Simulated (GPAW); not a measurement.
TiSe2:

```
CELL_PARAMETERS angstrom
3.53600 0.00000 0.00000
-1.76800 3.06227 0.00000
0.00000 0.00000 6.00400
ATOMIC_POSITIONS crystal
Se 0.66667 0.33333 0.74480
Se 0.33333 0.66667 0.25520
Ti 0.00000 0.00000 0.00000
```

```yaml
Program: GPAW 26.7.0
Task: relaxation of cell and atoms
Functional: revPBE
Potentials_or_basis: the program's PAW data sets (release 1.2.1) made for this functional
Cutoff: 600 eV
Basis: pw
k_mesh: 6 × 6 × 3
Occupations: fermi-dirac, width 0.05 eV
Spin: no spin polarisation
```

At the start: pressure 3.2 GPa; volume 21.67 Å³/atom.

Where does the relaxation end?

Over 14 steps the energy falls by 48.8 meV/atom and the volume is 28.11 Å³/atom (+29.7 %); space group P-3m1 (No. 164, to 0.05 Å).

The path:
```csv
step,energy change (eV),largest force (eV/Å),pressure (GPa),volume (Å³)
1,0.0000,0.1864,3.24,65.01
2,-0.0095,0.0855,2.56,65.42
3,-0.0267,0.2262,0.42,66.93
4,-0.0294,0.2503,0.18,67.24
5,-0.0489,0.3052,-0.95,69.56
6,-0.0682,0.2345,-1.41,72.13
7,-0.0829,0.0548,-1.09,74.34
8,-0.0892,0.0802,-0.58,75.22
9,-0.0945,0.1721,-0.10,75.62
10,-0.1056,0.2741,0.68,76.20
11,-0.1191,0.2677,1.18,77.13
12,-0.1321,0.1312,0.96,78.96
13,-0.1408,0.0198,0.42,81.55
14,-0.1465,0.0080,0.06,84.33
```

Final structure:
```xyz
3
Lattice="3.5597 0.0000 0.0000 -1.7799 3.0828 0.0000 0.0000 0.0000 7.6847" Properties=species:S:1:pos:R:3 pbc="T T T"
Se    1.7799    1.0276    6.1256
Se    0.0000    2.0552    1.5591
Ti    0.0000    0.0000    0.0000
```

Caveat: the real-space grid changes only in steps as the cell moves; the volume moved by over 15 % at a fixed basis, so the end points are rough; this functional lacks dispersion, which binds the layers, so the pressure and a relaxed spacing across them are unreliable, and here the layers came unbound; the volume moved by +30 % from the deposited cell, more than functionals usually miss.

The revPBE cell relaxation behind this (3 atoms in its input) took 6.4 min on one thread of Arm Neoverse V1. The host was shared with other jobs, which can slow a run.
